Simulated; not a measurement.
Crystal: CuO.

```
CELL_PARAMETERS angstrom
4.16094 0.00000 0.00000
0.00000 4.16094 0.00000
0.00000 0.00000 3.88764
ATOMIC_POSITIONS crystal
Cu 0.50000 0.00000 0.50000
Cu 0.00000 0.50000 0.50000
Cu 0.00000 0.00000 0.00000
O 0.00000 0.00000 0.50000
O 0.50000 0.00000 0.00000
O 0.00000 0.50000 0.00000
```

Measurements of this composition are mostly on another form, of space group No. 15.

- Program: an electronic-structure code
- Task: single point
- Functional: PBEsol
- Potentials or basis: built-in PAW
- Cutoff: 420 eV (not typed: the program's choice for these potentials)
- k mesh: 7 × 7 × 7
- Occupations: fermi-dirac, width 0.05 eV
- Spin: no spin polarisation

On this cell: pressure -5.5 GPa; largest force under 0.003 eV/Å; band gap on the k mesh none (metal or under the smearing width).

The same run follows on a disturbed copy (atoms moved at random, drawn with an rms of 0.05 Å):

```
Cu O
1.0
     4.16094    0.00000    0.00000
     0.00000    4.16094    0.00000
     0.00000    0.00000    3.88764
Cu O
3 3
Direct
  0.50463 0.00547 0.48906
  0.99872 0.49951 0.49366
  0.01083 0.99558 0.00008
  0.00346 0.99483 0.50227
  0.50448 0.99361 0.99928
  0.00002 0.49581 0.00912
```

What does the disturbed cell give?

The energy (extrapolated to zero smearing) moves by +6.1 meV/atom; pressure -5.1 GPa; largest force 0.717 eV/Å; band gap on the k mesh none (metal or under the smearing width).

Forces on the atoms (eV/Å):
```
Cu   0.018 -0.045  0.506
Cu  -0.009 -0.131  0.704
Cu  -0.174  0.009  0.010
O    0.029  0.098 -0.121
O    0.084  0.070 -0.405
O    0.051  0.000 -0.693
```

Stress tensor (GPa, compression positive):
```
-4.08  0.01  0.00
 0.01 -4.09  0.08
 0.00  0.08 -7.27
```

Caveats: an odd number of electrons without spin polarisation forces a metal; a magnetic or distorted state may lie lower; the run has no spin polarisation; semilocal functionals often make such compounds metallic where correlation or magnetic order opens a gap, which also shifts bond lengths; the PAW data sets come from PBE, with cores solved anew for the run's functional, which leaves a small shift of forces and pressure.

Of two timed runs behind this (PBEsol single point; inputs of 6 atoms), the shorter needed 6.8 s of wall time and the longer 47 s, on one thread of Intel Xeon at 2.3 GHz. Launch command: `dft run input.yaml --threads 1 --pin off --max-ram 3584MiB --backend cpu --events-out ev --progress --plain --runs-dir out`. The hosts were shared, so the times are rough. The program was a development build.
